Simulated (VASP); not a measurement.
A run of VASP 6.6.1 is set up as follows.

The input INCAR:

```
SYSTEM = Al3Cu
ALGO = Fast
EDIFF = 1E-6
ENCUT = 520
GGA = PE
ISIF = 2
ISMEAR = 0
LASPH = .TRUE.
LCHARG = .FALSE.
LREAL = .FALSE.
LWAVE = .FALSE.
NBANDS = 18
NELM = 100
PREC = Accurate
SIGMA = 0.1
```

The input KPOINTS:

```
k-points
0
G
  16 16 6
  0 0 0
```

POSCAR

```
Al3Cu
1.0
    2.6612122884      0.0000000000      0.0000000000
    0.0000000000      2.6612122884      0.0000000000
    0.0000000000      0.0000000000      7.4218901565
Al Cu
3 1
Direct
    0.0000000000      0.0000000000      0.5000000000
    0.5000000000      0.5000000000      0.2731718667
    0.5000000000      0.5000000000      0.7268281333
    0.0000000000      0.0000000000      0.0000000000
```

Potentials or basis: VASP PAW PBE potentials, release 64 (Al, Cu).

Run with:

```console
$ cat potpaw_PBE.64/Al/POTCAR potpaw_PBE.64/Cu/POTCAR > POTCAR
$ mpirun -np 1 vasp_std > vasp.out
```

Question: Estimate the band gap on the k mesh.

Answer: None (metal or under the smearing width).

Question: What does it give for the pressure?

Answer: 22.0 GPa.

Question: Predict the largest force.

Answer: 3.093 eV/Å.

Stress tensor (GPa, compression positive):
```
21.63  0.00  0.00
 0.00 21.63  0.00
 0.00  0.00 22.69
```

Caveat: so large a pressure means that the cell lies far from this level's equilibrium, or that cutoff or potentials fall short; forces of over 1 eV/Å show positions far from the minimum, so gaps and moduli don't describe the material at rest.

Time and hardware: the PBE single point behind this (4 atoms in its input) took 95 s of wall time on one MPI rank of Intel Xeon 6975P-C (Granite Rapids). The host was shared with other jobs.
